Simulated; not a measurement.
Crystal: PIr2.

```
Ir P
1.0
     0.00000    2.76750    2.76750
     2.76750    0.00000    2.76750
     2.76750    2.76750    0.00000
Ir P
2 1
Direct
  0.75000 0.75000 0.75000
  0.25000 0.25000 0.25000
  0.00000 0.00000 0.00000
```

| Property | Result |
| --- | --- |
| Program | unnamed code |
| Task | relaxation of cell and atoms |
| Functional | PBEsol |
| Dispersion | D4 |
| Potentials or basis | built-in PAW |
| Cutoff | 420 eV (not typed: the program's choice for these potentials) |
| k mesh | 8 × 8 × 8 |
| Occupations | fermi-dirac, width 0.05 eV |
| Spin | no spin polarisation |

At the start: volume 14.13 Å³/atom.

Problem. Where does the relaxation end?

Solution. It ends after 5 steps and the volume is 13.90 Å³/atom (-1.6 %); space group Fm-3m (No. 225, to 0.05 Å).

The path:
```tsv
step	energy change (eV)	largest force (eV/Å)	volume (Å³)
1	0.0000	0.0000	42.39
2	-0.0094	0.0000	41.46
3	-0.0109	0.0000	41.72
4	-0.0109	0.0000	41.71
5	-0.0107	0.0000	41.71
```

Final structure:
```cif
data_structure
_symmetry_space_group_name_H-M 'P 1'
_symmetry_Int_Tables_number 1
_cell_length_a 3.8928
_cell_length_b 3.8928
_cell_length_c 3.8928
_cell_angle_alpha 60.000
_cell_angle_beta 60.000
_cell_angle_gamma 60.000
_cell_volume 41.71
loop_
_atom_site_label
_atom_site_type_symbol
_atom_site_fract_x
_atom_site_fract_y
_atom_site_fract_z
_atom_site_occupancy
Ir1 Ir 0.75000 0.75000 0.75000 1
Ir2 Ir 0.25000 0.25000 0.25000 1
P1 P 0.00000 0.00000 0.00000 1
```

Caveat: the plane-wave basis is chosen anew once the cell has moved, so the energies of steps on either side of that aren't comparable; the PAW data sets come from PBE, with cores solved anew for the run's functional, which leaves a small shift of forces and pressure.

The PBEsol+D4 cell relaxation behind this (3 atoms in its input) took 2 s on 2 threads of AMD EPYC 9R45 (Zen 5), with a peak memory of 0.39 GiB. Launch command: `dft run input.yaml --threads 2 --pin off --max-ram 5632MiB --backend cpu --events-out ev --progress --plain --runs-dir out`. The host was shared, and the program was a development build.
